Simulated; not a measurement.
**HgO2: tests of the settings**

One table from this session's results is given with a row withheld; the runs are named, their logs left out.

Method: DFT PBE, scalar-relativistic, plane waves, PAW for the base; runs at other levels say so in their headings and inputs.

## The structure to begin with

The structure is monoclinic, space group C2/m (No. 12). The conventional cell has a = 4.470 Å, b = 5.459 Å, c = 3.519 Å, α = 90.00°, β = 108.45°, γ = 90.00°. Hg (site symmetry 2/m) has 2 O at 2.04 Å as nearest neighbours. Around O (site symmetry m) lie 2 O at 1.49 to 2.05 Å and 1 Hg at 2.04 Å.

As a file:

```xyz
3
Lattice="2.2351 -2.7296 0.0000 2.2351 2.7296 0.0000 -1.1138 0.0000 3.3383" Properties=species:S:1:pos:R:3 pbc="T T T"
Hg    0.0000    0.0000    0.0000
O     1.8160    0.0000    0.9347
O     1.5405    0.0000    2.4036
```

The structure comes from the Crystallography Open Database; it is used as listed.

## The base run, which the others are set against

Contents of input.yaml:

```yaml
crystal:
  lattice:
    - [2.2351, -2.7296, 0.0]
    - [2.2351, 2.7296, 0.0]
    - [-1.11375, 0.0, 3.33831]
  atoms:
    - { symbol: Hg, position: [0.0, 0.0, 0.0] }
    - { symbol: O, position: [0.476, 0.476, 0.28] }
    - { symbol: O, position: [0.524, 0.524, 0.72] }
basis:
  ecutwfc: 420
kpoints:
  mp_grid: { grid: [10, 10, 10] }
hamiltonian:
  xc: pbe
scf:
  occupations: { method: gaussian, width: 0.02 }
output:
  forces: true
  stress: true
  eigenvalues: true
  populations: true
```

It was run beforehand and gave: -4980.8584 eV/atom at zero smearing, pressure 10.63 GPa, largest force 1.531 eV/Å, gap on the mesh 0.27 eV, in 6 SCF cycles and 4.9 s.

The first run:

Contents of input.yaml:

```yaml
crystal:
  lattice:
    - [2.2351, -2.7296, 0.0]
    - [2.2351, 2.7296, 0.0]
    - [-1.11375, 0.0, 3.33831]
  atoms:
    - { symbol: Hg, position: [0.0, 0.0, 0.0] }
    - { symbol: O, position: [0.476, 0.476, 0.28] }
    - { symbol: O, position: [0.524, 0.524, 0.72] }
basis:
  ecutwfc: 420
kpoints:
  mp_grid: { grid: [10, 10, 10] }
hamiltonian:
  xc: lda
scf:
  occupations: { method: gaussian, width: 0.02 }
output:
  forces: true
  stress: true
  eigenvalues: true
```

Steps of the session up to this table: Functional set to LDA; Functional: PBEsol; Functional: r2SCAN.

One of the session's tables, all rows but one given; the rest of the session is left out.

It belongs to the step «The sweep of the functional side by side». 

| functional | gap on the mesh (eV) | pressure (GPa) | largest force (eV/Å) |
| --- | --- | --- | --- |
| PBE | 0.27 | 10.6 | 1.531 |
| LDA | ? | ? | ? |
| PBEsol | 0.15 | 4.5 | 1.670 |
| r2SCAN | 0.68 | 6.0 | 1.785 |

**Question.** Estimate the row for LDA.

The run gave: gap on the mesh (eV): 0.09; pressure (GPa): -0.4; largest force (eV/Å): 1.838. In the column «gap on the mesh (eV)» it is the lowest.

To keep in mind: The listed cell is far from this method's equilibrium (10.6 GPa, forces up to 1.53 eV/Å), so its values are not those of the relaxed crystal.

Wall-clock times with 3 atoms in the input, where recorded: LDA single point, 4.2 s; PBEsol single point, 4.2 s; PBE single point, 4.9 s; r2SCAN single point, 13 s; PBE single point with spin-orbit coupling, 36 s. They ran on 2 threads (processor not recorded). This isn't a like-for-like benchmark. The program was a development build.
